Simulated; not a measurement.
# SiO2: random displacements

Aim: for SiO2, see what random moves of the atoms cost.

Computed with an electronic-structure code (DFT PBE, scalar-relativistic, plane waves, PAW, unless a step's input says otherwise).

## (1) The system as given

Symmetry: I-42d, No. 122, tetragonal system. Conventional cell: a = 4.748 Å, b = 4.748 Å, c = 7.488 Å, α = 90.00°, β = 90.00°, γ = 90.00°. Si (site symmetry -4) has 4 O at 1.62 Å in its first shell of neighbours. O (site symmetry 2) has 2 Si at 1.62 Å in its first shell of neighbours.

Coordinates:

```cif
data_structure
_symmetry_space_group_name_H-M 'P 1'
_symmetry_Int_Tables_number 1
_cell_length_a 5.0289
_cell_length_b 5.0289
_cell_length_c 5.0289
_cell_angle_alpha 123.661
_cell_angle_beta 123.661
_cell_angle_gamma 83.768
_cell_volume 84.41
loop_
_atom_site_label
_atom_site_type_symbol
_atom_site_fract_x
_atom_site_fract_y
_atom_site_fract_z
_atom_site_occupancy
Si1 Si 0.00000 0.00000 0.00000 1
Si2 Si 0.75000 0.25000 0.50000 1
O1 O 0.99838 0.62500 0.87338 1
O2 O 0.37500 0.24838 0.37338 1
O3 O 0.75162 0.12500 0.12662 1
O4 O 0.87500 0.00162 0.62662 1
```

The cell is taken as given, not relaxed at this level.

## (2) The reference cell

Reference values: F = -3548.1245 eV; pressure 3.52 GPa; largest force 0.131 eV/Å; gap on the mesh 6.04 eV. It was computed beforehand with the settings of the runs below.

## (3) Setting up random displacements

All atoms are moved at random with no net shift, in some cells together with a random strain.

## (4) Point rms move = 0.116 Å

The input, input.yaml:

```yaml
crystal:
  lattice:
    - [-2.1354733069, 2.5447662469, 3.6932202998]
    - [2.5872592941, -2.0062468554, 3.6382231207]
    - [2.1025369369, 1.9733104853, -3.3517480879]
  atoms:
    - { symbol: Si, position: [-0.0044640943, -0.0176252121, -0.0181092366] }
    - { symbol: Si, position: [0.7560579384, 0.2324475678, 0.4916493412] }
    - { symbol: O, position: [1.0274777166, 0.6490045867, 0.924625969] }
    - { symbol: O, position: [0.372215334, 0.2403510085, 0.3806880476] }
    - { symbol: O, position: [0.7477844093, 0.1268108132, 0.1186645044] }
    - { symbol: O, position: [0.8509286961, 0.0190112359, 0.6024813745] }
basis:
  ecutwfc: 420
kpoints:
  mp_grid: { grid: [8, 8, 8] }
hamiltonian:
  xc: pbe
scf:
  occupations: { method: gaussian, width: 0.05 }
output:
  forces: true
  stress: true
  eigenvalues: true
```

Run with:

```
$ dft run input.yaml --threads 2 --pin off --max-ram 5120MiB --backend cpu --events-out ev --progress --plain --runs-dir out
```

What it wrote, shortened:

```text
Warning: RAYON_NUM_THREADS=2 ignored (pool sized by the plan → 2); use --threads N
[...]
Pseudopotentials: kind: paw
Pseudopotential: Si, paw, valence charge 4, recommended cutoff 420 eV (normal), Si.paw
Pseudopotential: O, paw, valence charge 6, recommended cutoff 420 eV (normal), O.paw
Functional definition: PBE
[...]
Crystal: 6 atoms, lattice volume = 76.940 Å³
Basis set: ecut = 420 eV, 1497 PW (Γ), exchange–correlation on 72×72×60 points (8 copies of the dense FFT grid, shifted against one another)
Bands: 22, of which v1, the nominal top of the filled ones, is band 16 counted from 1 (15 counted from 0)
Symmetry: 1 space group operations
Space group: P1 (ITA 1), of the structure as read, at distance tolerance 4.3e-5 Å
k-points: 260 of 512 (time reversal used)
[...]
SCF iter   1: F=—  HF=-3542.436374 eV  |F-HF|=—  |Δ(HF+E_count)|=         —  Δρ=2.91e-3  dr2=3.41e-3  ethr=1.77e-3  ⟨swp⟩=6.6  Hψ=34052  notcnv=0  defer=16
[...]
SCF iter   7: F=-3542.440356 eV  HF=-3542.440356 eV  |F-HF|=2.41e-9  |Δ(HF+E_count)|=   1.55e-7  Δρ=7.49e-6  dr2=2.47e-8  ethr=3.13e-10  ⟨swp⟩=8.4  Hψ=25175  notcnv=0
[...]
SCF converged after 7 iterations
Free energy (F): -3542.440356 eV
[...]
E sigma→0 (E₀):  -3542.440356 eV
Fermi energy:    5.200464 eV
[...]
--- Forces (eV/Å), atoms counted from 1 ---
  atom   1  Si     3.14151790     4.92366186     1.01648218
  atom   2  Si    18.56570510   -15.76146759    10.35351118
  atom   3  O     -4.92355486    -0.15187601    -3.80526557
  atom   4  O     -0.58488894    -1.09516765    -0.00581039
  atom   5  O     -5.10063353    -4.20463613     5.74185175
  atom   6  O    -11.09813458    16.28944065   -13.30073184
[...]
--- Stress (GPa, compression-positive) ---
       31.228768     -18.513671      -6.248437
      -18.513593      48.412617     -59.909442
       -6.248485     -59.909415      44.486005
  P = ⅓ Tr σ = 41.3758 GPa (413.758 kbar)
--- Band table (eV; the first three rows and the last of 260) ---
  k-point 0: bands = ["-18.7808", "-16.1812", "-14.8146", "-13.8911", "-7.2579", "-3.8755", "-3.7029", "-3.3473", "-1.3231", "-0.6359", "0.0349", "0.7394", "1.0213", "1.3851", "2.0764", "2.3947", "7.8998", "10.8846", "12.6724", "13.0170", "14.0622"]
[...]
```

Run time: 17 s. Hardware: 2 threads of Arm Neoverse V2, shared host; peak memory 0.58 GiB.

## (5) Changed: basis.precision f64, lower_state_search light, eigensolver.kind davidson

input.yaml: that of step 4 with these lines changed.

```diff
@@ -14,2 +14,3 @@
   ecutwfc: 420
+  precision: f64
 kpoints:
@@ -20,5 +21,7 @@
   occupations: { method: gaussian, width: 0.05 }
+  lower_state_search: light
+  eigensolver: { kind: davidson }
 output:
   forces: true
+  eigenvalues: true
   stress: true
-  eigenvalues: true
```

Run with:

```
$ dft run input.yaml --threads 2 --pin off --max-ram 5120MiB --backend cpu --events-out ev --progress --plain --runs-dir out
```

What it wrote:

```text
Warning: RAYON_NUM_THREADS=2 ignored (pool sized by the plan → 2); use --threads N
Engine: dft, aarch64-unknown-linux-gnu
Pseudopotentials: kind: paw
Pseudopotential: Si, paw, valence charge 4, recommended cutoff 420 eV (normal), Si.paw
Pseudopotential: O, paw, valence charge 6, recommended cutoff 420 eV (normal), O.paw
Functional definition: PBE
  parameter kappa = 0.804
  parameter beta = 0.06672455060314922
  exchange = pbe_x(kappa = kappa, mu = beta*pi^2/3)
  correlation = pbe_c(beta = beta)
Crystal: 6 atoms, lattice volume = 76.940 Å³
Basis set: ecut = 420 eV, 1497 PW (Γ), exchange–correlation on 72×72×60 points (8 copies of the dense FFT grid, shifted against one another)
Bands: 22, of which v1, the nominal top of the filled ones, is band 16 counted from 1 (15 counted from 0)
Symmetry: 1 space group operations
Space group: P1 (ITA 1), of the structure as read, at distance tolerance 4.3e-5 Å
k-points: 260 of 512 (time reversal used)
Non-local potential: Si, projectors of the file, l = 0: 2, l = 1: 2, l = 2: 2
Non-local potential: O, projectors of the file, l = 0: 2, l = 1: 2, l = 2: 1
PAW form: soft (Blöchl's): semilocal exchange-correlation on the pseudo side does not see the compensation charge
PAW one-centre angular grid: Si, 110 points (default); XC on 64 Gauss nodes
PAW one-centre angular grid: O, 110 points (default); XC on 64 Gauss nodes
Initial density: superposition of atomic densities (neutral atoms: chi_scale 0, normalization atom), corrected by the library's trained network
Initial wavefunctions: pseudopotential atomic-orbital guess
Functional: x = pbe(κ = 0.804, μ = 0.2195149727645171), c = pbe(β = 0.06672455060314922)
SCF iter   1: F=—  HF=-3542.436947 eV  |F-HF|=—  |Δ(HF+E_count)|=         —  Δρ=2.95e-3  dr2=3.45e-3  ethr=1.77e-3  ⟨swp⟩=11.2  Hψ=32355  notcnv=0
preconditioner: auto → none  [insulator: Δε(μ)=5.401 eV  Ē_g=17.100 eV  σ=0.050 eV  W_gap=1.00  n_scr=14 (ndim 8)  ℏωp=23.9 eV  f_vac=0.177  D(μ)=0.00/eV (n_scr^D=0)  ε∞_Penn≈3.0]
SCF iter   2: F=—  HF=-3542.439562 eV  |F-HF|=—  |Δ(HF+E_count)|=   2.62e-3  Δρ=1.54e-3  dr2=8.80e-4  ethr=1.08e-5  ⟨swp⟩=3.4  Hψ=15655  notcnv=0  defer=30
SCF iter   3: F=—  HF=-3542.440171 eV  |F-HF|=—  |Δ(HF+E_count)|=   6.09e-4  Δρ=7.59e-4  dr2=2.52e-4  ethr=2.75e-6  ⟨swp⟩=3.6  Hψ=12214  notcnv=0
automatic band count: iteration 3 solves 19 bands in place of 22: the levels show a gap, and the empty bands left out lie too high to hold charge; the band table lists the bands solved (type scf.n_extra_bands for more)
iter 4 solved again at ethr=3.79e-8 eV; its pass at ethr=7.87e-7 eV (dr2=1.21e-5 eV) is discarded
SCF iter   4: F=—  HF=-3542.440353 eV  |F-HF|=—  |Δ(HF+E_count)|=   1.81e-4  Δρ=1.69e-4  dr2=1.29e-5  ethr=3.79e-8  ⟨swp⟩=2.9  Hψ=21504  notcnv=0
SCF iter   5: F=—  HF=-3542.440355 eV  |F-HF|=—  |Δ(HF+E_count)|=   1.86e-6  Δρ=7.16e-5  dr2=2.58e-6  ethr=3.79e-8  ⟨swp⟩=3.6  Hψ=12815  notcnv=0
SCF iter   6: F=—  HF=-3542.440355 eV  |F-HF|=—  |Δ(HF+E_count)|=   8.82e-7  Δρ=2.20e-5  dr2=1.76e-7  ethr=8.05e-9  ⟨swp⟩=3.0  Hψ=11100  notcnv=0
SCF iter   7: F=-3542.440356 eV  HF=-3542.440356 eV  |F-HF|=7.56e-9  |Δ(HF+E_count)|=   2.45e-7  Δρ=9.16e-6  dr2=3.98e-8  ethr=5.50e-10  ⟨swp⟩=3.2  Hψ=12629  notcnv=0
SCF 1 converged in 7 iterations: F = -3542.440356 eV  dr2 = 3.98e-8
  Residual-converged pass: ⟨swp⟩=3.0  Hψ=12994  notcnv=0  max |occ|·‖R‖ = 6.4e-6 eV (tolerance 6.7e-6 eV)  dr2=4.27e-8  dr2_onsite=2.82e-9  max |Δocc| = 0.0e0
SCF converged after 7 iterations
Free energy (F): -3542.440356 eV
Harris-Foulkes:  -3542.440356 eV  (|F-HF|=7.56e-9)
Internal energy: -3542.440356 eV  (E = F + TS)
E sigma→0 (E₀):  -3542.440356 eV
Fermi energy:    5.200475 eV
--- Per-component energies (eV) ---
  E_band       = -153.671190
  E_kinetic    = 821.161900
  E_local      = -2184.874324  (includes V_loc(G=0)·N_el)
  E_nonlocal   = 249.820636
  E_hartree    = 798.131077
  E_xc         = -412.686800
  E_vxc        = -479.265463  (∫ρ·V_xc dr)
  E_paw        = -1665.846810  (= ΣΔE_a)
  E_vpaw       = -156.785037  (= ΣTr[D̂ρ^β])
  E_aug_tail   = 0.010492  (compensation charges beyond the density's cutoff)
  E_ewald      = -1148.156527
  E_smearing   = -0.000000  (= −TS)
  E_closure    = 0.000000  (closes the sum)
  Σ components = -3542.440356   (vs F -3542.440356, Δ=0.00e0)
--- Forces (eV/Å), atoms counted from 1 ---
  atom   1  Si     3.14152491     4.92364154     1.01649142
  atom   2  Si    18.56563858   -15.76143538    10.35349007
  atom   3  O     -4.92357983    -0.15186787    -3.80528934
  atom   4  O     -0.58488441    -1.09513581    -0.00579059
  atom   5  O     -5.10059085    -4.20459263     5.74180023
  atom   6  O    -11.09806773    16.28932108   -13.30062347
  max |Σ_I F_I| component: 7.83e-5 eV/Å
--- Stress (GPa, compression-positive) ---
       31.228541     -18.513665      -6.248336
      -18.513589      48.412399     -59.909238
       -6.248383     -59.909210      44.485745
  P = ⅓ Tr σ = 41.3756 GPa (413.756 kbar)
--- Band table (eV; the first three rows and the last of 260) ---
  k-point 0: bands = ["-18.7808", "-16.1813", "-14.8146", "-13.8911", "-7.2579", "-3.8756", "-3.7030", "-3.3474", "-1.3231", "-0.6360", "0.0349", "0.7393", "1.0213", "1.3851", "2.0764", "2.3947", "7.8998", "10.8846", "12.6724"]
  k-point 1: bands = ["-18.7236", "-16.2602", "-14.8281", "-13.9233", "-7.1047", "-3.9768", "-3.6263", "-3.2145", "-1.3654", "-0.6654", "-0.0698", "0.6035", "0.9839", "1.4012", "2.0621", "2.3752", "8.2878", "11.1518", "12.5749"]
  k-point 2: bands = ["-18.5691", "-16.4677", "-14.8579", "-13.9988", "-6.6862", "-4.2659", "-3.3950", "-2.8978", "-1.5030", "-0.7480", "-0.3288", "0.2167", "1.0058", "1.4326", "2.0678", "2.3080", "9.2609", "11.7430", "12.4700"]
  k-point 259: bands = ["-18.3141", "-16.8658", "-14.8148", "-14.0877", "-5.7930", "-4.7175", "-2.9555", "-2.3345", "-1.5621", "-1.2011", "-0.5344", "-0.4796", "0.7082", "1.3439", "1.7902", "2.4102", "10.5743", "11.3329", "11.5079"]
```

Wall time 30 s (2 threads of Arm Neoverse V2, shared host); peak memory 0.45 GiB.

| run | ending | energy change | pressure (GPa) | gap (eV) | force (eV/Å) | cycles | time |
| --- | --- | --- | --- | --- | --- | --- | --- |
| step 4 | converged | 0 | 41.4 | 5.40 | 26.46 | 7 | 17 s |
| variant | converged | 0.0 meV/atom | 41.4 | 5.40 | 26.46 | 7 | 30 s |

The changed input (arithmetic precision, search for lower states and solver) leaves the energy the same to the digits printed. Cost: 30 s against 17 s.

## (6) rms move = 0.036 Å

The input, input.yaml:

```yaml
crystal:
  lattice:
    - [-2.2282177694, 2.2503706139, 3.4814726538]
    - [2.1601307115, -2.3539503351, 3.5039783583]
    - [2.1732913352, 2.299023901, -3.5471519907]
  atoms:
    - { symbol: Si, position: [-0.0005299479, -0.0014463783, 0.0010547103] }
    - { symbol: Si, position: [0.7552912807, 0.2550302215, 0.5017929702] }
    - { symbol: O, position: [1.0013737932, 0.6171318017, 0.8636971629] }
    - { symbol: O, position: [0.3718828729, 0.2484391548, 0.368195978] }
    - { symbol: O, position: [0.7436633814, 0.1244878652, 0.1299823882] }
    - { symbol: O, position: [0.8783186198, 0.006357335, 0.6352767904] }
basis:
  ecutwfc: 420
kpoints:
  mp_grid: { grid: [8, 8, 8] }
hamiltonian:
  xc: pbe
scf:
  occupations: { method: gaussian, width: 0.05 }
output:
  forces: true
  stress: true
  eigenvalues: true
```

Run with:

```
$ dft run input.yaml --threads 2 --pin off --max-ram 5120MiB --backend cpu --events-out ev --progress --plain --runs-dir out
```

What it wrote, shortened:

```text
Warning: RAYON_NUM_THREADS=2 ignored (pool sized by the plan → 2); use --threads N
[...]
Pseudopotentials: kind: paw
Pseudopotential: Si, paw, valence charge 4, recommended cutoff 420 eV (normal), Si.paw
Pseudopotential: O, paw, valence charge 6, recommended cutoff 420 eV (normal), O.paw
Functional definition: PBE
[...]
Crystal: 6 atoms, lattice volume = 68.825 Å³
Basis set: ecut = 420 eV, 1341 PW (Γ), exchange–correlation on 64×64×64 points (8 copies of the dense FFT grid, shifted against one another)
Bands: 22, of which v1, the nominal top of the filled ones, is band 16 counted from 1 (15 counted from 0)
Symmetry: 1 space group operations
Space group: P1 (ITA 1), of the structure as read, at distance tolerance 4.1e-5 Å
k-points: 260 of 512 (time reversal used)
[...]
SCF converged after 6 iterations
Free energy (F): -3544.937047 eV
[...]
E sigma→0 (E₀):  -3544.937047 eV
Fermi energy:    6.640064 eV
[...]
--- Forces (eV/Å), atoms counted from 1 ---
  atom   1  Si     0.30706012    -2.49813369    -0.58058526
  atom   2  Si    -2.33506441    -0.14934664    -8.36309590
  atom   3  O      5.22333684     5.58778274     3.94551951
  atom   4  O      3.86869360     2.64884257     1.67645136
  atom   5  O     -4.55709628    -4.14486244     2.77338353
  atom   6  O     -2.50695042    -1.44429806     0.54832454
[...]
--- Stress (GPa, compression-positive) ---
       69.947558      16.520188       8.389098
       16.520225      50.281174       7.361259
        8.389097       7.361260      59.608360
  P = ⅓ Tr σ = 59.9457 GPa (599.457 kbar)
--- Band table (eV; the first three rows and the last of 260) ---
  k-point 0: bands = ["-17.3678", "-14.8159", "-14.4880", "-14.1060", "-6.2692", "-3.0180", "-2.7541", "-2.6240", "-0.1683", "0.2104", "1.2237", "1.3454", "1.4750", "1.9774", "2.7931", "3.1463", "10.1338", "12.3446", "15.1746", "16.0286", "16.3798"]
[...]
```

Wall time 17 s (2 threads of Arm Neoverse V2, shared host); peak memory 0.61 GiB.

## (7) Variant: mp_grid.grid [4, 4, 4], occupations.method cold, occupations.width 0.2

input.yaml: that of step 6 with these lines changed.

```diff
@@ -15,3 +15,3 @@
 kpoints:
-  mp_grid: { grid: [8, 8, 8] }
+  mp_grid: { grid: [4, 4, 4] }
 hamiltonian:
@@ -19,6 +19,6 @@
 scf:
-  occupations: { method: gaussian, width: 0.05 }
+  occupations: { method: cold, width: 0.2 }
 output:
   forces: true
+  eigenvalues: true
   stress: true
-  eigenvalues: true
```

Run with:

```
$ dft run input.yaml --threads 2 --pin off --max-ram 5120MiB --backend cpu --events-out ev --progress --plain --runs-dir out
```

What it wrote:

```text
Warning: RAYON_NUM_THREADS=2 ignored (pool sized by the plan → 2); use --threads N
Engine: dft, aarch64-unknown-linux-gnu
Pseudopotentials: kind: paw
Pseudopotential: Si, paw, valence charge 4, recommended cutoff 420 eV (normal), Si.paw
Pseudopotential: O, paw, valence charge 6, recommended cutoff 420 eV (normal), O.paw
Functional definition: PBE
  parameter kappa = 0.804
  parameter beta = 0.06672455060314922
  exchange = pbe_x(kappa = kappa, mu = beta*pi^2/3)
  correlation = pbe_c(beta = beta)
Crystal: 6 atoms, lattice volume = 68.825 Å³
Basis set: ecut = 420 eV, 1341 PW (Γ), exchange–correlation on 64×64×64 points (8 copies of the dense FFT grid, shifted against one another)
Bands: 22, of which v1, the nominal top of the filled ones, is band 16 counted from 1 (15 counted from 0)
Symmetry: 1 space group operations
Space group: P1 (ITA 1), of the structure as read, at distance tolerance 4.1e-5 Å
k-points: 36 of 64 (time reversal used)
Non-local potential: Si, projectors of the file, l = 0: 2, l = 1: 2, l = 2: 2
Non-local potential: O, projectors of the file, l = 0: 2, l = 1: 2, l = 2: 1
PAW form: soft (Blöchl's): semilocal exchange-correlation on the pseudo side does not see the compensation charge
PAW one-centre angular grid: Si, 110 points (default); XC on 64 Gauss nodes
PAW one-centre angular grid: O, 110 points (default); XC on 64 Gauss nodes
Initial density: superposition of atomic densities (neutral atoms: chi_scale 0, normalization atom), corrected by the library's trained network
Initial wavefunctions: pseudopotential atomic-orbital guess
Functional: x = pbe(κ = 0.804, μ = 0.2195149727645171), c = pbe(β = 0.06672455060314922)
SCF iter   1: F=—  HF=-3544.934432 eV  |F-HF|=—  |Δ(HF+E_count)|=         —  Δρ=2.03e-3  dr2=9.85e-4  ethr=1.77e-3  ⟨swp⟩=6.2  Hψ=4790  notcnv=0
preconditioner: auto → none  [insulator: Δε(μ)=6.992 eV  Ē_g=18.534 eV  σ=0.200 eV  W_gap=1.00  n_scr=14 (ndim 8)  ℏωp=25.3 eV  f_vac=0.160  D(μ)=0.00/eV (n_scr^D=0)  ε∞_Penn≈2.9]
SCF iter   2: F=—  HF=-3544.936480 eV  |F-HF|=—  |Δ(HF+E_count)|=   2.05e-3  S|Δr|=    0.00e0  Δρ=9.77e-4  dr2=1.75e-4  ethr=3.08e-6  ⟨swp⟩=2.6  Hψ=1772  notcnv=0
SCF iter   3: F=—  HF=-3544.937161 eV  |F-HF|=—  |Δ(HF+E_count)|=   6.81e-4  S|Δr|=    0.00e0  Δρ=3.45e-4  dr2=5.03e-5  ethr=5.46e-7  ⟨swp⟩=2.0  Hψ=1299  notcnv=0
automatic band count: iteration 3 solves 21 bands in place of 22: the levels show a gap, and the empty bands left out lie too high to hold charge; the band table lists the bands solved (type scf.n_extra_bands for more)
SCF iter   4: F=—  HF=-3544.937188 eV  |F-HF|=—  |Δ(HF+E_count)|=   2.69e-5  S|Δr|=    0.00e0  Δρ=1.10e-4  dr2=5.55e-6  ethr=1.57e-7  ⟨swp⟩=2.0  Hψ=1244  notcnv=0
SCF iter   5: F=—  HF=-3544.937188 eV  |F-HF|=—  |Δ(HF+E_count)|=   6.17e-7  S|Δr|=    0.00e0  Δρ=2.39e-5  dr2=1.67e-7  ethr=1.73e-8  ⟨swp⟩=2.0  Hψ=1120  notcnv=0
SCF iter   6: F=-3544.937189 eV  HF=-3544.937189 eV  |F-HF|=1.02e-8  |Δ(HF+E_count)|=   2.53e-7  S|Δr|=    0.00e0  Δρ=5.73e-6  dr2=1.83e-8  ethr=3.13e-10  ⟨swp⟩=8.9  Hψ=3832  notcnv=0
SCF 1 converged in 6 iterations: F = -3544.937189 eV  dr2 = 1.83e-8
SCF converged after 6 iterations
Stability not checked: this state was not tested for a lower state beside it, because cold or Methfessel-Paxton smearing, or corrected tetrahedra, fill the levels in a way that the test cannot read (fill_not_monotonic; see scf.lower_state_search)
Free energy (F): -3544.937189 eV
Harris-Foulkes:  -3544.937189 eV  (|F-HF|=1.02e-8)
Internal energy: -3544.937189 eV  (E = F + TS)
E sigma→0 (E₀):  -3544.937189 eV
Fermi energy:    6.781258 eV
Step filling:    the computed levels leave a gap of 6.9876 eV = 34.9 smearing widths at the electron count; against every level under it full and every level over it empty, smearing changes F+E_penalty+E_count by +1.11e-137 meV and its σ→0 estimate by -3.47e-133 meV
--- Per-component energies (eV) ---
  E_band       = -128.252827
  E_kinetic    = 834.787333
  E_local      = -2115.491943  (includes V_loc(G=0)·N_el)
  E_nonlocal   = 251.474419
  E_hartree    = 772.034613
  E_xc         = -416.406815
  E_vxc        = -484.169528  (∫ρ·V_xc dr)
  E_paw        = -1667.829463  (= ΣΔE_a)
  E_vpaw       = -158.929387  (= ΣTr[D̂ρ^β])
  E_aug_tail   = 0.010587  (compensation charges beyond the density's cutoff)
  E_ewald      = -1203.515919
  E_smearing   = 0.000000  (= −TS)
  E_closure    = 0.000000  (closes the sum)
  Σ components = -3544.937189   (vs F -3544.937189, Δ=0.00e0)
--- Forces (eV/Å), atoms counted from 1 ---
  atom   1  Si     0.30701890    -2.49815015    -0.58049036
  atom   2  Si    -2.33512553    -0.14934836    -8.36310521
  atom   3  O      5.22359710     5.58784476     3.94557515
  atom   4  O      3.86876366     2.64875524     1.67629978
  atom   5  O     -4.55734282    -4.14493877     2.77352456
  atom   6  O     -2.50693299    -1.44420987     0.54817300
  max |Σ_I F_I| component: 4.72e-5 eV/Å
--- Stress (GPa, compression-positive) ---
       69.948176      16.520059       8.389646
       16.520094      50.280427       7.361049
        8.389645       7.361050      59.608956
  P = ⅓ Tr σ = 59.9459 GPa (599.459 kbar)
--- Band table (eV; the first three rows and the last of 36) ---
  k-point 0: bands = ["-17.3678", "-14.8159", "-14.4880", "-14.1061", "-6.2692", "-3.0180", "-2.7541", "-2.6240", "-0.1682", "0.2105", "1.2237", "1.3454", "1.4750", "1.9774", "2.7931", "3.1463", "10.1339", "12.3445", "15.1746", "16.0286", "16.3798"]
  k-point 1: bands = ["-17.0302", "-15.2091", "-14.5180", "-14.2801", "-5.7121", "-3.4969", "-2.4492", "-2.1145", "-0.4389", "0.4958", "0.6308", "1.0981", "1.3325", "2.1746", "2.7338", "3.0019", "11.4762", "13.2886", "14.7240", "15.3644", "15.5170"]
  k-point 2: bands = ["-16.2671", "-16.0448", "-14.5713", "-14.3997", "-4.6619", "-4.3400", "-2.0899", "-1.7613", "-0.3502", "-0.2718", "0.5933", "0.7064", "1.8271", "2.0219", "2.7213", "2.8943", "13.2563", "13.5420", "14.4566", "14.8810", "16.1104"]
  k-point 35: bands = ["-16.5385", "-15.7371", "-14.8372", "-14.1900", "-4.2770", "-3.9127", "-2.3181", "-1.7412", "-0.4234", "0.0628", "0.2806", "0.8673", "0.9807", "1.5436", "2.5131", "3.0665", "12.9795", "13.1105", "13.6682", "14.2051", "17.2067"]
```

It took 2.5 s on 2 threads of Arm Neoverse V2, shared host; peak memory 0.34 GiB.

| run | ending | energy change | pressure (GPa) | gap (eV) | force (eV/Å) | cycles | time |
| --- | --- | --- | --- | --- | --- | --- | --- |
| step 6 | converged | 0 | 59.9 | 6.99 | 8.68 | 6 | 17 s |
| variant | converged | 0.0 meV/atom (σ→0) | 59.9 | 6.99 | 8.68 | 6 | 2.5 s |

Changing the k-point mesh and smearing hardly moves the energy: 0.0 meV/atom. Cost: 2.5 s against 17 s.

(Part 1 of 2 ends here.)
